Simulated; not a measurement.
**InGaAs2: biaxial strain in the a-b plane**

The task here is to estimate one member of a computed series from the others.

Method: DFT r2SCAN, scalar-relativistic, plane waves, PAW.

### The starting structure

It takes space group P-4m2 (No. 115, tetragonal). The conventional cell has a = 4.153 Å, b = 4.153 Å, c = 5.922 Å, α = 90.00°, β = 90.00°, γ = 90.00°. In (site symmetry -4m2) has 4 As at 2.62 Å as nearest neighbours. Ga (site symmetry -4m2) has 4 As at 2.48 Å as nearest neighbours. Around As (site symmetry 2mm) lie 2 Ga at 2.48 Å and 2 In at 2.62 Å.

As a file:

```xyz
4
Lattice="4.1533 0.0000 0.0000 0.0000 4.1533 0.0000 0.0000 0.0000 5.9223" Properties=species:S:1:pos:R:3 pbc="T T T"
In    0.0000    0.0000    2.9612
Ga    2.0766    2.0766    0.0000
As    2.0766    0.0000    4.5595
As    0.0000    2.0766    1.3628
```

It goes back to an entry of the Materials Project, which need not be the stable form.

It is the result of an earlier relaxation at this level (volume 25.54 Å³/atom; gap on the mesh: 0.30 eV).

The unstrained cell was computed beforehand with the same settings: E(σ→0) = -19132.8390 eV for 4 atoms, gap 0.30 eV over the zone.

The first run:

input.yaml

```yaml
crystal:
  lattice:
    - [4.1117493455, 0.0, 0.0]
    - [0.0, 4.1117493455, 0.0]
    - [0.0, 0.0, 5.9578364452]
  atoms:
    - { symbol: In, position: [0.0, 0.0, 0.5] }
    - { symbol: Ga, position: [0.5, 0.5, 0.0] }
    - { symbol: As, position: [0.5, 0.0, 0.769887118] }
    - { symbol: As, position: [0.0, 0.5, 0.230112882] }
basis:
  ecutwfc: 500
kpoints:
  mp_grid: { grid: [8, 8, 6] }
hamiltonian:
  xc: r2scan
scf:
  occupations: { method: gaussian, width: 0.01 }
output:
  forces: true
  stress: true
  eigenvalues: true
relax:
  adjacent_minimum: "off"
  f_tol: 0.008
  max_steps: 40
  cell: { stress_tol: 0.015, fix: [a, b, gamma] }
```

On the command line:

```sh
$ dft run input.yaml --threads 1 --pin off --max-ram 2560MiB --backend cpu --events-out ev --progress --plain --runs-dir out
```

Among the steps run: At -1.0 %; Band edges over the zone at -1.0 %; At +1.0 %; Seeking the band edges at +1.0 %; At -2.0 %; The gap over the whole zone at -2.0 %; The cell strained by +2.0 %; The gap over the whole zone at +2.0 %; At -3.0 %; Band edges over the zone at -3.0 %; At +3.0 %; Band edges over the zone at +3.0 %.

One of the session's tables, all rows but one given; the rest of the session is left out.

It belongs to the step «Energy, stress and gap against strain». Lengths are those of the vectors of the cell that was run; stresses in GPa:

```
strain (%)  ΔE (meV/atom)  a (Å)  b (Å)  c (Å)
      -3.0           14.8  4.029  4.029  6.088
      -2.0              ?      ?      ?      ?
      -1.0            1.5  4.112  4.112  5.978
      +0.0            0.0  4.153  4.153  5.922
      +1.0            1.6  4.195  4.195  5.863
      +2.0            6.0  4.236  4.236  5.805
      +3.0           13.1  4.278  4.278  5.746
```

Estimate the missing values for strain (%) = -2.0.

Worked estimate for «ΔE (meV/atom)». A straight line through the neighbours (-3.0, 14.8) and (-1.0, 1.5) gives 14.8 + (1.5 − 14.8) × (-2.0 + 3.0) / (-1.0 + 3.0) = 8.2; a parabola fitted to 3 rows on both sides gives 6.4.

**Answer.** ΔE (meV/atom): 6.4; a (Å): 4.070; b (Å): 4.070; c (Å): 6.034. In «ΔE (meV/atom)» the line misses by +1.8 and the parabola by 0.0.

ΔE is over the unstrained cell. Stress in GPa, positive in compression, on the Cartesian axes of the input.

Run times: 14 of the runs behind this (inputs of 4 atoms) took 36 s to 2.2 min of wall time each (median 49 s), on one thread of Intel Xeon Platinum 8375C (Ice Lake) or Intel Xeon Platinum 8488C (Sapphire Rapids). Of these: r2SCAN single point, 36 s; r2SCAN cell relaxation (6 runs), 99 s to 2.2 min each. The times give a sense of scale, and aren't a controlled comparison. The hosts were shared, so the times are rough. The program was a development build.
